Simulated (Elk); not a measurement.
The system is AlAs.

```
As Al
1.0
     0.00000    2.83040    2.83040
     2.83040    0.00000    2.83040
     2.83040    2.83040    0.00000
As Al
1 1
Direct
  0.75000 0.75000 0.75000
  0.00000 0.00000 0.00000
```

Base run:

```yaml
Program: Elk 11.2.3 (patched build)
Functional: PBEsol
Potentials_or_basis: APW+lo
rgkmax: 8
k_mesh: 8 × 8 × 8
Occupations: fermi-dirac, width 0.05 eV
Spin: spin-orbit coupling, no magnetisation
```

Its results: band gap on the k mesh 1.23 eV, indirect (least direct gap 1.87 eV).

Task: The run is repeated on the same cell with these changes: spin from spin-orbit coupling, no magnetisation to no spin polarisation; tasks from [0, 21, 33, 43, 53] to [0, 21]. What comes out?

Result: Band gap on the k mesh 1.33 eV, indirect (least direct gap 1.96 eV).

Caveats: some core charge leaks from the spheres; spin-orbit coupling enters by a second variation, which tends to give splittings of heavy p shells too low and no reliable volumes (some runs).

Wall times with 2 atoms in the input: PBEsol band structure, 15 s; PBEsol band structure with spin-orbit coupling, 93 s. They ran on 4 threads of Arm Neoverse V1. Launch command: `OMP_NUM_THREADS=4 elk`. The times give a sense of scale, and aren't a controlled comparison. The hosts were shared, so the times are rough.
